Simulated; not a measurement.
Runs of the program on CuO. The typed cell holds 4 atoms: a = 2.988 Å, b = 2.816 Å, c = 5.493 Å, α = 74.89°, β = 74.25°, γ = 66.24°. The cell comes from a database or a generator and needn't be the stable form of this composition.

| task | level | potentials or basis | U | k mesh | cutoff (eV) | points for each segment of the path | hubbard projectors | double counting | gap on the mesh (eV) | pressure (GPa) | largest force (eV/Å) |
| --- | --- | --- | --- | --- | --- | --- | --- | --- | --- | --- | --- |
| band structure | LDA+U | built-in PAW | Cu d U = 5.3 eV | 10 × 10 × 5 | 420 | 14 | ortho-atomic (the default) | fll (the default) | none | -15.5 | 1.43 |
| band structure | LDA+U | built-in PAW | Cu d U = 4.5 eV | 10 × 10 × 5 | 420 | 14 | ortho-atomic (the default) | fll (the default) | none | (a) | 1.43 |
| single point | PBE | built-in PAW | - | 10 × 10 × 5 | 350 | - | - | - | none | (b) | 1.63 |
| single point | PBE | built-in PAW | - | 17 × 18 × 9 | 420 | - | - | - | none | -3.6 | 1.65 |

Alike in all rows: no spin polarisation; cell as given; smearing fermi-dirac 0.05 eV.

Task: Fill in the values left out.

Result: (a) -16.1; (b) -3.7.

Caveats: the run has no spin polarisation; forces of over 1 eV/Å show positions far from the minimum, so gaps and moduli don't describe the material at rest; U without spin polarisation on a metal has little footing (some runs); the PAW data sets come from PBE, with cores solved anew for the run's functional, which leaves a small shift of forces and pressure (some runs); semilocal functionals often make such compounds metallic where correlation or magnetic order opens a gap, which also shifts bond lengths (some runs); the pressure holds a Pulay correction of +7.6 GPa for the finite cutoff (some runs); the cutoff lies under the one recommended for these potentials (some runs).

A gap of «none» marks a metal or a gap under the smearing width.

Wall time of the runs with 4 atoms in the input: LDA+U band structure (2 runs), 33 to 41 s each; PBE single point (2 runs), 14 s to 1.7 min each. They ran on 2 threads of Arm Neoverse V1 or Arm Neoverse V2. Launch command: `dft run input.yaml --threads 2 --pin off --max-ram 5632MiB --backend cpu --events-out ev --progress --plain --runs-dir out`. This isn't a like-for-like benchmark. The hosts were shared with other jobs. The program was a development build.
